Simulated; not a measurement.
**Point defect: Fe on a Sn site in SnS**

Theory: DFT PBE, scalar-relativistic, plane waves, PAW. (420 eV cutoff, 2×2×2 k-mesh, Gaussian smearing of 0.02 eV, collinear spin)

Host crystal, relaxed:

```xyz
4
Lattice="2.0587 -5.9157 0.0000 2.0587 5.9157 0.0000 0.0000 0.0000 4.1206" Properties=species:S:1:pos:R:3 pbc="T T T"
Sn    2.0587   -4.3946    3.0904
Sn    2.0587    4.3946    1.0301
S     2.0587   -1.7948    3.0904
S     2.0587    1.7948    1.0301
```

Supercell of 48 atoms, rows in host cell vectors: -1 1 0; -2 -1 2; 1 2 2. Atoms relax at the host's cell, keeping the symmetry that the supercell leaves at the site. The cell is small, so energies carry finite-size errors of tenths of an eV. The host's Kohn–Sham gap is 0.38 eV. Atoms are taken from and returned to the elements' standard states.

Defect: Fe on a Sn site set at (0.871, 0.129, 0.750) of the host cell. In charge 0 some atom moved by up to 0.7 Å, so the relaxed defect can differ in kind from the start. Before relaxation its nearest neighbours are 1 S at 2.60 Å, 4 S at 2.92 Å.

```tsv
charge	E_f at the valence band top (eV)	moment (μB)	largest move (Å)	atoms near the site
0	1.16	4.24	0.75	1 S at 2.27 Å, 4 S at 2.51 Å
```

Fractional moments come from partly filled bands of the small cell.

Timing: 5 of the runs behind this needed 6.6 s to 19 min of wall time each (median 25 s), on 1 to 10 threads of various Arm Neoverse and Intel Xeon processors (where recorded). Among them: PBE single point, 51 s on 4 threads; PBE relaxation, 19 min on 4 threads. Each time covers all that its run computed. Some machines were shared with other jobs. The program was a development build.
